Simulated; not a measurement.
FeSi2 (Linzhiite):

```
Fe Si
1.0
     2.68400    0.00000    0.00000
     0.00000    2.68400    0.00000
     0.00000    0.00000    5.12800
Fe Si
1 2
Direct
  0.00000 0.00000 0.00000
  0.50000 0.50000 0.73000
  0.50000 0.50000 0.27000
```

* Program: an electronic-structure code
* Task: relaxation of cell and atoms
* Functional: RPBE
* Dispersion: D4
* Potentials or basis: built-in PAW
* Cutoff: 420 eV (not typed: the program's choice for these potentials)
* k mesh: 10 × 10 × 5
* Occupations: fermi-dirac, width 0.05 eV
* Spin: collinear spin, ferromagnetic start
* Starting moments: [3.0, 0.0, 0.0] μB

At the start: volume 12.31 Å³/atom.

Question: Where does the relaxation end?

Answer: It ends after 5 steps and the volume is 11.96 Å³/atom (-2.9 %); space group P4/mmm (No. 123, to 0.05 Å); moment 0.08 μB per cell.

Step by step:
| step | energy change (eV) | largest force (eV/Å) | volume (Å³) |
| --- | --- | --- | --- |
| 1 | 0.0000 | 0.5902 | 36.94 |
| 2 | -0.0292 | 0.0030 | 36.11 |
| 3 | -0.0304 | 0.0324 | 35.89 |
| 4 | -0.0305 | 0.0016 | 35.88 |
| 5 | -0.0302 | 0.0017 | 35.88 |

Final structure:
```
CELL_PARAMETERS angstrom
2.65653 0.00000 0.00000
0.00000 2.65653 0.00000
0.00000 0.00000 5.08400
ATOMIC_POSITIONS crystal
Fe 0.00000 0.00000 0.00000
Si 0.50000 0.50000 0.72575
Si 0.50000 0.50000 0.27425
```

Caveat: the plane-wave basis is chosen anew once the cell has moved, so the energies of steps on either side of that aren't comparable; pairwise dispersion overbinds metals, which lowers pressure and volume; the PAW data sets come from PBE, with cores solved anew for the run's functional, which leaves a small shift of forces and pressure; the starting moments weren't kept.

Run time: a run of the RPBE+D4 cell relaxation behind this (3 atoms in its input) took 29 s of wall time on one thread of Intel Xeon at 2.3 GHz, with a peak memory of 0.41 GiB. Command: `dft run input.yaml --threads 1 --pin off --max-ram 3584MiB --backend cpu --events-out ev --progress --plain --runs-dir out`. The host was shared, so the time is rough. The program was a development build.
